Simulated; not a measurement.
# Contact densities of NbN against volume

```yaml
crystal:
  lattice:
    - [2.96700, 0.00000, 0.00000]
    - [-1.48350, 2.56950, 0.00000]
    - [0.00000, 0.00000, 5.53800]
  atoms:
    - { symbol: Nb, position: [0.33333, 0.66667, 0.25000] }
    - { symbol: Nb, position: [0.66667, 0.33333, 0.75000] }
    - { symbol: N, position: [0.00000, 0.00000, 0.00000] }
    - { symbol: N, position: [0.00000, 0.00000, 0.50000] }
```

Atoms are numbered in the order listed.

The conventional cell has a = 2.967 Å, b = 2.967 Å, c = 5.538 Å, α = 90.00°, β = 90.00°, γ = 120.00°. Nb (atom 1) has 6 N at 2.20 Å as nearest neighbours. N (atom 3) has 6 Nb at 2.20 Å as nearest neighbours.

The cell comes from COD entry 1539168, which wasn't checked; take it as a given geometry.

Theory: DFT, PBEsol, all-electron PAW with datasets made for the crystal, scalar-relativistic.

Numerical set-up: a Γ-centred 14×14×7 k mesh, Fermi–Dirac smearing of 0.05 eV, cutoff 360 eV (chosen by the program for this cell), no spin polarisation.

The contact density is the mean electron density over the nuclear volume; its changes follow the s electrons' response to bonding and compression. Changes below are taken from the unscaled cell, where it is 540082 e/Å³ at Nb1, 1404.36 e/Å³ at N3.

Volumes at which the program chose other datasets or cutoffs are left out.

| V/V(cell) | P (GPa) | Δρ(0) Nb1 (e/Å³) | Δρ(0) N3 (e/Å³) |
| --- | --- | --- | --- |
| 0.9600 | 10.8 | 1.14 | ? |
| 0.9800 | 3.1 | ? | -0.06 |
| 0.9900 | -0.4 | ? | -0.03 |
| 1.0000 | -3.7 | 0.00 | 0.00 |
| 1.0100 | -6.9 | -0.27 | 0.03 |

Problem. What belongs in the row "0.9600", column "Δρ(0) N3 (e/Å³)"?

Solution. -0.11.

Problem. Fill in "Δρ(0) Nb1 (e/Å³)" for the row "0.9900".

Solution. 0.28.

Problem. What belongs in the row "0.9800", column "Δρ(0) Nb1 (e/Å³)"?

Solution. 0.56.

The datasets are made afresh for each cell, so very small changes are uncertain.

Time and hardware: 5 timed runs behind this (inputs of 4 atoms) took 8.8 to 14 s of wall time each (median 9.1 s), on one thread of AMD EPYC 9R45 (Zen 5). Launch command: `dft run input.yaml --threads 1 --pin off --max-ram 6144MiB --backend cpu --events-out ev --progress --plain --runs-dir out`. The hosts were shared, so the times are rough. The program was a development build.
